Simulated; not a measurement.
Crystal: Ta2Se.

```
Ta Se
1.0
     3.37500    0.00000    0.00000
     0.00000    3.37500    0.00000
     0.00000    0.00000    9.83200
Ta Se
4 2
Direct
  0.00000 0.50000 0.92240
  0.50000 0.00000 0.07760
  0.00000 0.50000 0.24470
  0.50000 0.00000 0.75530
  0.00000 0.50000 0.63350
  0.50000 0.00000 0.36650
```

Base run:

```yaml
Program: an electronic-structure code
Functional: r2SCAN
Potentials_or_basis: all-electron LAPW, scalar-relativistic
Cutoff: 251 eV (chosen from the basis error)
Basis_error_allowed: 0.002 eV/atom
k_mesh: 8 × 8 × 3
Occupations: fermi-dirac, width 0.05 eV
Spin: no spin polarisation
```

Its results: pressure 0.7 GPa; largest force 0.156 eV/Å.

**Question.** The run is repeated on the same cell with these changes: functional from r2SCAN to PBEsol. What comes out?

**Answer.** Pressure -2.9 GPa; largest force 0.171 eV/Å.

Wall-clock times with 6 atoms in the input: PBEsol band structure, 1.8 min; r2SCAN band structure, 1.9 min. They ran on 4 threads of Arm Neoverse N1. Each time covers all that its run computed. The hosts were shared with other jobs. The program was a development build.
